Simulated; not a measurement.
Level of theory: DFT PBE, scalar-relativistic, plane waves, PAW. Settings: cutoff 420 eV, Γ-centred meshes spaced at most about 0.3 Å⁻¹, and about 0.25 Å⁻¹ or finer for metals (2π included), Gaussian smearing. No spin polarisation.

These are static total energies at zero pressure.

Question: Order these relaxed structures of SnTe by energy, lowest first, with the energy over the lowest of them.
A.

Space group Fd-3m:1 (No. 227). a = 7.713 Å, b = 7.713 Å, c = 7.713 Å, α = 90.00°, β = 90.00°, γ = 90.00°
```csv
atom,site,symmetry,x,y,z
Sn,8a,-43m,0.5000,0.0000,0.5000
Te,8b,-43m,0.0000,0.0000,0.5000
```

B.

Space group Pm-3m (No. 221). a = 6.074 Å, b = 6.074 Å, c = 6.074 Å, α = 90.00°, β = 90.00°, γ = 90.00°
| atom | site | symmetry | x | y | z |
| --- | --- | --- | --- | --- | --- |
| Sn | 3c | 4/mm.m | 0.5000 | 0.5000 | 0.0000 |
| Te | 3d | 4/mm.m | 0.0000 | 0.0000 | 0.5000 |

C.

Space group P4_2/mmc (No. 131). a = 4.742 Å, b = 4.742 Å, c = 7.720 Å, α = 90.00°, β = 90.00°, γ = 90.00°
| atom | site | symmetry | x | y | z |
| --- | --- | --- | --- | --- | --- |
| Sn | 2f | -4m2 | 0.5000 | 0.5000 | 0.7500 |
| Te | 2c | mmm. | 0.0000 | 0.5000 | 0.0000 |

Answer: C (0 meV/atom), A (167 meV/atom), B (219 meV/atom). Forms: C anti-cooperite type, P4_2/mmc; A NaTl (B32) type, Fd-3m; B Pm-3m. Counting Te atoms around Sn (those within 1.25 times the shortest such distance or 1.15 times the sum of covalent radii; a plus sign parts nearer from farther groups; the shortest distance is added where it is long for a bond): C has Sn 4; A has Sn 4+6 from 3.3 Å; B has Sn 4. All come from invented guesses. The lowest form computed isn't among them: it has the rock salt type, space group Fm-3m (No. 225), 32.9 Å³/atom, is reached from a cell as deposited in COD and lies 262 meV/atom below the best shown.

These runs have no spin–orbit coupling, which can matter for Te. Cells relaxed within their symmetry can be saddle points. Some types were kept out of the candidates beforehand, so the set may lack a known form.
